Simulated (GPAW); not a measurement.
WN2, 3 atoms in the cell. The structure is trigonal, space group R-3m (No. 166). The conventional cell has a = 2.890 Å, b = 2.890 Å, c = 16.400 Å, α = 90.00°, β = 90.00°, γ = 120.00°. W (site symmetry -3m) has 6 W at 2.89 Å and 8 N at 2.90 to 3.06 Å as nearest neighbours. N (site symmetry 3m) has 3 N at 1.70 Å as nearest neighbours. 

- Program: GPAW 26.7.0
- Task: equation of state
- Functional: LDA
- Potentials or basis: the program's PAW data sets (release 1.2.1) made for this functional
- Cutoff: 800 eV
- Basis: pw
- k mesh: 7 × 7 × 7
- Occupations: fermi-dirac, width 0.05 eV
- Spin: no spin polarisation
- Ranks: 4
- Maxiter: 150
- Eos scales: [0.94, 0.96, 0.98, 1.0, 1.02, 1.04, 1.06]

Potentials or basis: the program's PAW data sets (release 1.2.1) made for this functional, pw.

Launch:

```console
$ OMP_NUM_THREADS=1 mpirun -n 4 gpaw python run.py
```

Hardware: 4 MPI ranks on Arm Neoverse V1 (shared host).

Problem. How long does it take, and how much memory?

Solution. Wall time 4.4 min on 4 MPI ranks on Arm Neoverse V1 (shared host), peak memory 0.47 GiB a rank. Counts: scf iterations 82, plane waves 1987, bands 24, k points 44.
